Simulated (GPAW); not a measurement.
Runs of GPAW 26.7.0 on HfS2. It takes space group P-3m1 (No. 164, trigonal). The conventional cell has a = 3.640 Å, b = 3.640 Å, c = 6.056 Å, α = 90.00°, β = 90.00°, γ = 120.00°. Hf (site symmetry -3m) is surrounded by 6 S at 2.54 Å. S (site symmetry 3m) is surrounded by 3 Hf at 2.54 Å. The cell is a database's computed one.

| task | level | potentials or basis | spin | cell | k mesh | cutoff (eV) | maxiter | band path | band points | spin axis theta (degrees) | spin axis phi (degrees) | mesh quality | gap on the mesh (eV) | pressure (GPa) | largest force (eV/Å) |
| --- | --- | --- | --- | --- | --- | --- | --- | --- | --- | --- | --- | --- | --- | --- | --- |
| band structure | SOGGA | PAW data sets generated in the run's folder for this functional, pw | SOC, no magnetisation | as given | 6 × 6 × 3 | 600 | 150 | GMKGALHA,LM,KH | 80 | 0 | 0 | not flagged | 1.08 | -1.4 | - |
| single point | BHandHLYP | GPAW PAW data sets (gpaw-data 1.2.1), pw | off | as given | 4 × 4 × 2 | 500 | 60 | - | - | - | - | coarse | (a) | - | - |
| single point | LDA | the program's PAW data sets (release 1.2.1) made for this functional, pw | non-collinear, zero start, SOC | as given | 4 × 4 × 2 | 600 | 150 | - | - | - | - | coarse | 0.92 | - | 0.24 |
| relaxation of cell and atoms | OLYP | PAW data sets generated in the run's folder for this functional, pw | off | relaxed | 6 × 6 × 3 | 600 | 150 | - | - | - | - | not flagged | (b) | 0.0 | 0.01 |

Alike in all rows: smearing fermi-dirac 0.05 eV.

Task: Estimate the missing entries.

Result: (a) 4.46; (b) 1.56.

Caveats: some runs use coarse meshes; this program's spin-orbit splittings come out too wide for heavy elements (some runs); spin-orbit coupling is left out, which moves the levels of the heavy elements (some runs); spin-orbit coupling was added after a scalar SCF, so levels and gaps hold it while energy, forces, pressure and moments don't (some runs); exact exchange converges slowly with the k mesh, and this mesh is small (some runs); the PAW data sets were made with another functional, which shifts forces and pressure a little (some runs); the real-space grid changes only in steps as the cell moves (some runs).

A k mesh can miss the band edges, and rows without SOC leave out spin-orbit coupling on Hf.

Runs at the PBE level aren't shown here.

Wall time of the runs with 3 atoms in the input: SOGGA band structure, 96 s on one thread; LDA single point with spin-orbit coupling, 1.9 min on 4 MPI ranks; OLYP cell relaxation, 9 min on one thread; BHandHLYP single point, 12 min on 4 MPI ranks. They ran on Arm Neoverse N1 or Arm Neoverse V1. Each time covers all that its run computed. The hosts were shared with other jobs, which can slow a run.
